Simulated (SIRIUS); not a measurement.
# Fe in SIRIUS: convergence with density cutoff

Fe:

```
Fe
1.0
    -1.44300    1.44300    1.44300
     1.44300   -1.44300    1.44300
     1.44300    1.44300   -1.44300
Fe
1
Cartesian
  0.0000 0.0000 0.0000
```

| Property | Result |
| --- | --- |
| Program | SIRIUS 7.12.0 |
| Task | single point |
| Functional | LDA |
| Potentials or basis | JTH 2.0 LDA (PAW) |
| Cutoff | 557 eV |
| Density cutoff | 2667 eV |
| k mesh | 13 × 13 × 13 |
| Occupations | fermi-dirac, width 0.05 eV |
| Spin | collinear spin, ferromagnetic start |
| Starting moments | [3.0] μB |

These are the settings of the first run; the series varies density cutoff, with any setting tied to it.

Hardware: 1 thread of Intel(R) Xeon(R) Platinum 8488C (Sapphire Rapids), with other jobs on the host.

| density cutoff | energy less the tightest run, at zero smearing (meV/atom) | pressure (GPa) | SCF cycles | CPU time (s) | peak memory (GiB) |
| --- | --- | --- | --- | --- | --- |
| 2666.7 eV | -0.74 | -29.54 | 19 | 31 | 0.18 |
| 3483.1 eV | -0.21 | -29.55 | 19 | 32 | 0.19 |
| 4408.2 eV | 0.04 | -29.58 | 19 | 33 | 0.18 |
| 5442.3 eV | 0.05 | -29.58 | 19 | 34 | 0.2 |
| 7197.4 eV | -0.01 | -29.59 | 19 | 35 | 0.23 |
| 9197.4 eV | -0.02 | -29.59 | 19 | 37 | 0.26 |
| 12245.1 eV | 0.00 | -29.59 | 19 | 39 | 0.31 |

Against the tightest run, the energy stays within 1 meV/atom from 2666.7 eV on; the pressure stays within 0.1 GPa from 2666.7 eV on. The tightest run that finished is the yardstick and may itself not be fully converged.

Caveat, for the tightest run too: the pressure on the cell as given is tens of GPa.
